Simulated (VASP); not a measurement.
Write the native input for VASP 6.6.1 that does the following.

```
Task                   : relaxation of cell and atoms
Functional             : LDA
Potentials or basis    : VASP PAW LDA potentials, release 64 (Zr_sv, Ge_d, Te)
Cutoff                 : 600 eV
k mesh                 : 10 × 10 × 6
Occupations            : methfessel-paxton, width 0.1 eV
Spin                   : no spin polarisation
Further INCAR settings : ALGO = Normal; EDIFF = 1e-06; IBRION = 2; EDIFFG = -0.01; NSW = 90; ISIF = 3
```

The structure of ZrGeTe lies in POSCAR:

```
ZrGeTe
1.0
    3.8660000000      0.0000000000      0.0000000000
    0.0000000000      3.8660000000      0.0000000000
    0.0000000000      0.0000000000      8.5990000000
Zr Ge Te
2 2 2
Direct
    0.0000000000      0.5000000000      0.2490000000
    0.5000000000      0.0000000000      0.7510000000
    0.0000000000      0.0000000000      0.0000000000
    0.5000000000      0.5000000000      0.0000000000
    0.0000000000      0.5000000000      0.6280000000
    0.5000000000      0.0000000000      0.3720000000
```

These files were run (other wordings do the same):

INCAR

```
SYSTEM = ZrGeTe
ALGO     = Normal         ! electronic algorithm
EDIFF    = 1E-6           ! SCF threshold, eV
EDIFFG   = -0.01          ! ionic threshold
ENCUT    = 600            ! plane-wave cutoff, eV
GGA      = CA             ! functional
IBRION   = 2              ! ionic algorithm
ISIF     = 3              ! what is computed and relaxed
ISMEAR   = 1              ! smearing method
KPAR     = 2            
LASPH    = .TRUE.         ! aspherical terms in the spheres
LCHARG   = .FALSE.        ! write CHGCAR
LREAL    = .FALSE.        ! projectors in reciprocal space
LWAVE    = .FALSE.        ! write WAVECAR
NELM     = 80             ! most SCF steps
NSW      = 90             ! ionic steps
PREC     = Accurate       ! precision mode
SIGMA    = 0.1            ! smearing width, eV
```

KPOINTS

```
k-points
0
G
  10 10 6
  0 0 0
```

Potentials or basis: VASP PAW LDA potentials, release 64 (Zr_sv, Ge_d, Te).

Run with:

```bash
$ cat potpaw_LDA.64/Zr_sv/POTCAR potpaw_LDA.64/Ge_d/POTCAR potpaw_LDA.64/Te/POTCAR > POTCAR
$ mpirun -np 2 vasp_std > vasp.out
```

Results of the run:

| Item | Value |
| --- | --- |
| Relaxed volume | 20.66 Å³/atom |
| Relaxed cell | a = 3.816 Å, b = 3.816 Å, c = 8.511 Å, α = 90.00°, β = 90.00°, γ = 90.00° |
| Space group after relaxing (to 0.05 Å) | P4/nmm (No. 129) |
| Energy gained by relaxing | 12.5 meV/atom |
| Ionic steps | 17 |
| Pressure after relaxing | 0.0 GPa |
| Largest force after relaxing | 0.007 eV/Å |
| Band gap on the k mesh | none (metal or under the smearing width) |

It took 18 min on 2 MPI ranks on Intel(R) Xeon(R) 6975P-C (Granite Rapids), with other jobs on the host, peak memory 0.56 GiB a rank.
